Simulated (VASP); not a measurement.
**IrOsRu under changes of volume**

One of the cells (14.616 Å³/atom); the others are scaled copies at fixed shape and fractional positions:

```
Ir Os Ru
1.0
     2.74532    0.00000    0.00000
    -1.37266    2.37751    0.00000
     0.00000    0.00000    6.71771
Ir Os Ru
1 1 1
Cartesian
  0.0000 0.0000 0.0052
  1.3727 0.7925 2.2714
  0.0000 1.5850 4.4411
```

The cell comes from a database or a generator and needn't be the stable form of this composition.

- Program: VASP 6.6.1
- Functional: PBE
- Potentials or basis: VASP PAW PBE potentials, release 64 (Ir, Os, Ru_pv)
- Cutoff: 520 eV
- k mesh: 11 × 11 × 4
- Occupations: fermi-dirac, width 0.05 eV
- Spin: no spin polarisation

```csv
volume (Å³/atom),energy over the lowest point (meV/atom),pressure (GPa),largest force (eV/Å)
13.469,45.98,21.8,0.227
13.756,?,?,?
14.042,0.00,4.5,0.113
14.616,9.19,-9.2,0.144
14.902,30.65,-14.8,0.187
15.189,61.65,-19.8,0.245
```

Q: What does the run at 13.756 Å³/atom give?

A: Energy over the lowest point 15.24 meV/atom; pressure 12.6 GPa; largest force 0.167 eV/Å.

Worked out: A Birch-Murnaghan fit of order 3 (a polynomial in V^(-2/3)) to the other rows has its minimum at 14.22 Å³/atom with B0 = V·E''(V) = 353 GPa and B' = 5.0 at fixed shape and positions, which overstates the stiffness. It gives 15.19 meV/atom at 13.756 Å³/atom, against the run's 15.24, and -dE/dV = 12.7 GPa, against 12.6.

Energies are extrapolated to zero smearing.

Run times: 6 timed runs behind this (PBE equation of state; inputs of 3 atoms) needed 55 to 95 s of wall time each (median 73 s), on one MPI rank of Intel Xeon Platinum 8259CL (Skylake/Cascade Lake). Launch command: `mpirun -np 1 vasp_std > vasp.out`. The hosts were shared, so the times are rough.
